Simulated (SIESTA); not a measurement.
MgTe:

```
Te Mg
1.0
     4.52000    0.00000    0.00000
    -2.26000    3.91443    0.00000
     0.00000    0.00000    7.33000
Te Mg
2 2
Direct
  0.66667 0.33333 0.88500
  0.33333 0.66667 0.38500
  0.66667 0.33333 0.50000
  0.33333 0.66667 0.00000
```

Base run:

| Item | Value |
| --- | --- |
| Program | SIESTA 5.4.2 |
| Functional | PW91 |
| Potentials or basis | PseudoDojo 0.4 standard (PBE files) |
| Basis | DZP (energy shift 0.003 Ry; two zetas on semicore shells) |
| Grid cutoff | 800 Ry |
| Energy shift | 0.003 Ry |
| k mesh | 7 × 7 × 4 |
| Occupations | fermi-dirac, width 0.05 eV |
| Spin | no spin polarisation |

Its results: band gap on the k mesh 2.53 eV, direct; pressure 2.9 GPa; largest force 0.275 eV/Å.

The run is repeated on the same cell with these changes: functional from PW91 to BLYP. What comes out?

Band gap on the k mesh 2.64 eV, direct; pressure 4.1 GPa; largest force 0.276 eV/Å.

BLYP binds less tightly than PW91, so the same cell stands under more pressure.

Caveats: the potentials were made for another functional, which shifts forces and pressure; spin-orbit coupling is left out, which moves the levels of the heavy elements; an odd mesh through Γ misses points on the zone boundary, where band edges often lie; the basis of atomic orbitals isn't converged, which shifts pressures, moduli and gaps.

Wall times with 4 atoms in the input: BLYP single point, 55 s; PW91 single point, 60 s. They ran on one thread of AMD EPYC 7R43 (Zen 3). Each time covers all that its run computed. The hosts were shared with other jobs, which can slow a run.
